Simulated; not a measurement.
Nb2O5: single point with PBE

The system is Nb2O5.

```
CELL_PARAMETERS angstrom
3.09110 -2.62631 0.00000
3.09110 2.62631 0.00000
-2.80016 0.00000 5.23336
ATOMIC_POSITIONS crystal
Nb 0.15030 0.22909 0.29506
Nb 0.77091 0.84970 0.70494
O 0.36268 0.79107 0.35373
O 0.76211 0.88408 0.03605
O 0.11592 0.23789 0.96395
O 0.20893 0.63732 0.64627
O 0.71714 0.28286 0.50000
```

The cell comes from a database or a generator and needn't be the stable form of this composition.

The cell isn't the ideal one: strained by +2 %.

```json
{
 "Program": "unnamed code",
 "Task": "single point",
 "Functional": "PBE",
 "Potentials or basis": "built-in PAW",
 "Cutoff": "420 eV (not typed: the program's choice for these potentials)",
 "k mesh": "5 × 5 × 4",
 "Occupations": "fermi-dirac, width 0.05 eV",
 "Spin": "no spin polarisation"
}
```

```json
{"Pressure": "-10.2 GPa", "Largest force": "1.030 eV/Å", "Band gap on the k mesh": "1.95 eV, indirect (least direct gap 2.35 eV)"}
```

Forces on the atoms (eV/Å):
```
Nb  -0.002 -0.339 -0.929
Nb   0.002 -0.339  0.929
O    0.188  0.307  0.351
O    0.871 -0.060 -0.547
O   -0.871 -0.060  0.547
O   -0.188  0.307 -0.351
O    0.000  0.186  0.000
```

Stress tensor (GPa, compression positive):
```
 -7.77   0.00  -0.67
  0.00  -6.44   0.00
 -0.67   0.00 -16.38
```

Levels at points of the mesh, in eV from the valence-band top:
| k point | band 25 | band 26 | band 27 | band 28 | band 29 | band 30 | band 31 | band 32 |
| --- | --- | --- | --- | --- | --- | --- | --- | --- |
| (0.00, 0.00, 0.00) | -1.54 | -1.29 | -0.96 | 0.00 | 2.89 | 3.01 | 3.27 | 3.85 |
| (0.00, 0.00, -0.50) | -1.60 | -0.95 | -0.83 | -0.66 | 3.02 | 3.20 | 3.28 | 3.89 |

It took 2.3 s on 4 threads of Intel(R) Xeon(R) 6975P-C (Granite Rapids) (shared host), peak memory 0.43 GiB.

Caveat: odd divisions of the mesh miss points on the zone boundary, where band edges often lie, so the gap on the mesh can be too wide; the pressure holds a Pulay correction of +0.7 GPa for the finite cutoff; forces of over 1 eV/Å show positions far from the minimum, so gaps and moduli don't describe the material at rest. A k mesh can miss the band edges.
